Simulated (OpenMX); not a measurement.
The system is YTe.

```xyz
2
Lattice="4.2992 0.0000 0.0000 2.1496 3.7232 0.0000 2.1496 1.2411 3.5103" Properties=species:S:1:pos:R:3 pbc="T T T"
Te    0.0000    0.0000    0.0000
Y     4.2992    2.4821    1.7551
```

Base run:

- Program: OpenMX 3.8.5
- Functional: PBE
- Potentials or basis: OpenMX 2013 PBE set, Te7.0-s3p2d2f1, Y8.0-s3p2d2, grid cutoff 500 Ry
- k mesh: 7 × 7 × 7
- Occupations: fermi-dirac, width 0.05 eV
- Spin: no spin polarisation

Its results: band gap on the k mesh none (metal or under the smearing width); pressure 4.0 GPa.

Task: The run is repeated on the same cell with these changes: dispersion from none to D3. What comes out?

Result: Band gap on the k mesh none (metal or under the smearing width); pressure 2.7 GPa.

Dispersion adds attraction, which lowers the pressure at fixed volume and, as a term added to the energy, leaves the levels alone.

Caveats: the basis of atomic orbitals isn't converged, which shifts pressures, moduli and gaps; pairwise dispersion overbinds metals, which lowers pressure and volume (some runs).

Wall time of the runs with 2 atoms in the input: PBE single point, 81 s; PBE+D3 single point, 83 s. They ran on one thread of Arm Neoverse V2. The times give a sense of scale, and aren't a controlled comparison. The hosts were shared with other jobs, which can slow a run.
